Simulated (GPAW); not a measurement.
As:

```xyz
2
Lattice="1.8808 1.0859 3.5141 -1.8808 1.0859 3.5141 0.0000 -2.1718 3.5141" Properties=species:S:1:pos:R:3 pbc="T T T"
As    0.0000    0.0000    2.3825
As    0.0000    0.0000    8.1597
```

| Quantity | Value |
| --- | --- |
| Program | GPAW 26.7.0 |
| Task | relaxation of cell and atoms |
| Functional | r2SCAN |
| Potentials or basis | GPAW PAW data sets (gpaw-data 1.2.1) |
| Cutoff | 600 eV |
| Basis | pw |
| k mesh | 6 × 6 × 6 |
| Occupations | fermi-dirac, width 0.05 eV |
| Spin | no spin polarisation |

At the start: pressure 1.8 GPa; volume 21.53 Å³/atom.

Q: Where does the relaxation end?

A: Over 10 steps the energy falls by 2.7 meV/atom and the volume is 22.05 Å³/atom (+2.4 %); space group R-3m (No. 166, to 0.05 Å).

Step by step:
```tsv
step	energy change (eV)	largest force (eV/Å)	pressure (GPa)	volume (Å³)
1	0.0000	0.0709	1.75	43.06
2	-0.0016	0.0342	1.42	43.21
3	-0.0035	0.0264	0.85	43.49
4	-0.0046	0.0880	0.18	43.85
5	-0.0045	0.1189	-0.37	44.20
6	-0.0046	0.1124	-0.34	44.19
7	-0.0048	0.0997	-0.28	44.17
8	-0.0050	0.0817	-0.20	44.15
9	-0.0053	0.0594	-0.10	44.12
10	-0.0054	0.0344	0.01	44.10
```

Final structure:
```yaml
crystal:
  lattice:
    - [1.89492, 1.09403, 3.54501]
    - [-1.89492, 1.09403, 3.54501]
    - [0.00000, -2.18807, 3.54501]
  atoms:
    - { symbol: As, position: [0.22575, 0.22575, 0.22575] }
    - { symbol: As, position: [0.77425, 0.77425, 0.77425] }
```

Caveat: the real-space grid changes only in steps as the cell moves; the PAW data sets were made with another functional, which shifts forces and pressure a little.

Cost: a run of the r2SCAN cell relaxation behind this (2 atoms in its input) took 11 min (wall time) on one thread of Arm Neoverse V1. The host was shared with other jobs, which can slow a run.
